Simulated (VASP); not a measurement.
# Fe (P6_3/mmc) in VASP: further runs, part 2 of 2

VASP 6.6.1. Earlier steps stand in the parts before.

## (3) Electric field gradients, PBEsol (volume scaled by 1.04)

INCAR

```
ALGO     = Normal         # electronic algorithm
EDIFF    = 1E-8           # SCF threshold, eV
ENCUT    = 520            # plane-wave cutoff, eV
GGA      = PS             # functional
ISIF     = 2              # what is computed and relaxed
ISMEAR   = -1             # smearing method
LASPH    = True           # aspherical terms in the spheres
LCHARG   = False          # write CHGCAR
LEFG     = True         
LREAL    = False          # projectors in reciprocal space
LWAVE    = False          # write WAVECAR
NBANDS   = 15             # bands
NELM     = 80             # most SCF steps
PREC     = Accurate       # precision mode
SIGMA    = 0.08           # smearing width, eV
```

KPOINTS

```
k-points
0
Gamma
  17 17 10
```

POSCAR

```
Fe
1.0
    2.4661896480      0.0000000000      0.0000000000
   -1.2330948240      2.1357828857      0.0000000000
    0.0000000000      0.0000000000      3.8924920371
Fe
2
Direct
    0.3333333333      0.6666666667      0.2500000000
    0.6666666667      0.3333333333      0.7500000000
```

Potentials or basis: VASP PAW PBE potentials, release 64 (Fe).

Run with:

```sh
$ cat potpaw_PBE.64/Fe/POTCAR > POTCAR
$ mpirun -np 1 vasp_std > vasp.out
```

OUTCAR:

```text
EDIFF = 1E-8
   ENCUT = 520
   GGA = PS
   ISIF = 2
   ISMEAR = -1
   LASPH = True
   LREAL = False
   NELM = 80
   PREC = Accurate

 ion  position               nearest neighbor table
   1  0.333  0.667  0.250-   2 2.41   2 2.41   2 2.41   2 2.41   2 2.41   2 2.41
   2  0.667  0.333  0.750-   1 2.41   1 2.41   1 2.41   1 2.41   1 2.41   1 2.41

  LATTYP: Found a hexagonal cell.
 ALAT       =     2.4661896480
 C/A-ratio  =     1.5783425416

  Lattice vectors:

 A1 = (   2.4661896480,   0.0000000000,   0.0000000000)
 A2 = (  -1.2330948240,   2.1357828857,   0.0000000000)
 A3 = (   0.0000000000,   0.0000000000,   3.8924920371)

Analysis of symmetry for initial positions (statically):
=====================================================================
 Subroutine PRICEL returns:
 Original cell was already a primitive cell.

 Routine SETGRP: Setting up the symmetry group for a
 hexagonal supercell.

 Subroutine GETGRP returns: Found 24 space group operations
 (whereof 12 operations were pure point group operations)
 out of a pool of 24 trial point group operations.

The static configuration has the point symmetry D_3d.
 The point group associated with its full space group is D_6h.

Analysis of symmetry for dynamics (positions and initial velocities):
=====================================================================
 Subroutine PRICEL returns:
 Original cell was already a primitive cell.

 Routine SETGRP: Setting up the symmetry group for a
 hexagonal supercell.

 Subroutine GETGRP returns: Found 24 space group operations
 (whereof 12 operations were pure point group operations)
 out of a pool of 24 trial point group operations.

[... 168 lines left out ...]
     11       7.3856      0.00028
     12       7.3856      0.00028
     13      15.3862      0.00000
     14      28.4955      0.00000
[... 401 lines left out ...]
      2       3.0376      2.00000
      3       3.3675      2.00000
      4       3.5508      2.00000
      5       4.7963      2.00000
      6       5.1820      2.00000
      7       5.5654      2.00000
      8       6.2134      1.99383
      9       6.7840      0.41042
     10       7.3004      0.00081
     11       7.5976      0.00002
     12      13.9483      0.00000
     13      15.8396      0.00000
     14      19.9687      0.00000
     15      20.6833      0.00000

 [... further k-points ...]
[... 5 lines left out ...]
  --------------------------------------------------------------------------------------
  -------------------------------------------------------------------------------------
  Total       -1.6557906     -1.6557906     -1.6275045      0.0000000     -0.0000000      0.0000000
  in kB     -129.3911875   -129.3911875   -127.1807800      0.0000000     -0.0000000      0.0000000
  external PRESSURE =    -128.6543850 kB  Pullay stress =       0.0000000 kB

 VOLUME and BASIS-vectors are now :
 -----------------------------------------------------------------------------
  energy-cutoff  :      520.00
  volume of cell :       20.50
      direct lattice vectors                 reciprocal lattice vectors
     2.466189648  0.000000000  0.000000000     0.405483820  0.234106193  0.000000000
    -1.233094824  2.135782886  0.000000000     0.000000000  0.468212386  0.000000000
     0.000000000  0.000000000  3.892492037     0.000000000  0.000000000  0.256904829

 POSITION                                       TOTAL-FORCE (eV/Angst)
 -----------------------------------------------------------------------------------
     -0.00000      1.42386      0.97312         0.000000     -0.000000      0.000000
      1.23309      0.71193      2.91937        -0.000000      0.000000      0.000000
 -----------------------------------------------------------------------------------
    total drift:                                0.000000     -0.000000     -0.000000

  FREE ENERGIE OF THE ION-ELECTRON SYSTEM (eV)
  ---------------------------------------------------
  free  energy   TOTEN  =       -17.8586569306 eV

  energy  without entropy=      -17.8023415949  energy(sigma->0) =      -17.83049926

 Electric field gradients (V/A^2)
---------------------------------------------------------------------
 ion       V_xx      V_yy      V_zz      V_xy      V_xz      V_yz
---------------------------------------------------------------------
   1       3.791     3.790    -7.581    -0.001     0.000     0.000
   2       3.791     3.790    -7.581    -0.001     0.000     0.000
---------------------------------------------------------------------

 Electric field gradients after diagonalization (V/A^2)
 (convention: |V_zz| > |V_xx| > |V_yy|)
----------------------------------------------------------------------
 ion       V_xx      V_yy      V_zz     asymmetry (V_yy - V_xx)/ V_zz
----------------------------------------------------------------------
   1       3.791     3.790    -7.581       0.000
   2       3.791     3.790    -7.581       0.000
----------------------------------------------------------------------

           NMR quadrupolar parameters

 Cq : quadrupolar parameter    Cq=e*Q*V_zz/h
 eta: asymmetry parameters     (V_yy - V_xx)/ V_zz
 Q  : nuclear electric quadrupole moment in mb (millibarn)
----------------------------------------------------------------------
 ion       Cq(MHz)       eta       Q (mb)
----------------------------------------------------------------------
   1      -0.018       0.000       1.000
   2      -0.018       0.000       1.000
----------------------------------------------------------------------
```

It took 36 s on 1 thread of Intel Xeon Platinum 8488C (Sapphire Rapids), shared host; peak memory 0.16 GiB.

Results:

* Free energy: -17.8587 eV
* Pressure: -12.9 GPa
* Band gap on the k mesh: none (metal or under the smearing width)

Electric field gradients, principal values (V/Å²):
```
atom    Vxx    Vyy     Vzz
1 Fe  3.790  3.791  -7.581
2 Fe  3.790  3.791  -7.581
```

Caveat: the PAW data sets were made with another functional, which shifts forces and pressure a little; the run has no spin polarisation.
